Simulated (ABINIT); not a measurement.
Li2O:

```
CELL_PARAMETERS angstrom
0.00000 2.32685 2.32685
2.32685 0.00000 2.32685
2.32685 2.32685 0.00000
ATOMIC_POSITIONS crystal
O 0.00000 0.00000 0.00000
Li 0.25000 0.25000 0.25000
Li 0.75000 0.75000 0.75000
```

The cell comes from a database or a generator and needn't be the stable form of this composition.

Base run:

```yaml
Program: ABINIT 10.8.3 (patched build)
Functional: PBE
Potentials_or_basis: JTH PAW PBE v2.0
Cutoff: 762 eV
k_mesh: 10 × 10 × 10
Occupations: fermi-dirac, width 0.05 eV
Spin: no spin polarisation
```

Its results: band gap on the k mesh 4.93 eV, indirect (least direct gap 5.08 eV); pressure -1.5 GPa.

Task: After a change of settings the same cell gave: band gap on the k mesh 5.07 eV, indirect (least direct gap 5.18 eV); pressure 1.9 GPa. Which change was it?
A. functional from PBE to SCAN
B. functional from PBE to PW91
C. functional from PBE to r2SCAN
D. functional from PBE to RPBE

Result: D.

RPBE binds less tightly than PBE, so the same cell stands under more pressure.

Caveats: the PAW data sets were made with another functional, which shifts forces and pressure a little (some runs).

Timing: 11 timed runs behind this (inputs of 3 atoms) took 14 to 50 s of wall time each (median 18 s), on one thread of Arm Neoverse V2. For example: PBE single point, 16 s; RPBE single point, 16 s; r2SCAN single point, 48 s; SCAN single point, 50 s. Each time covers all that its run computed. The hosts were shared with other jobs, which can slow a run.
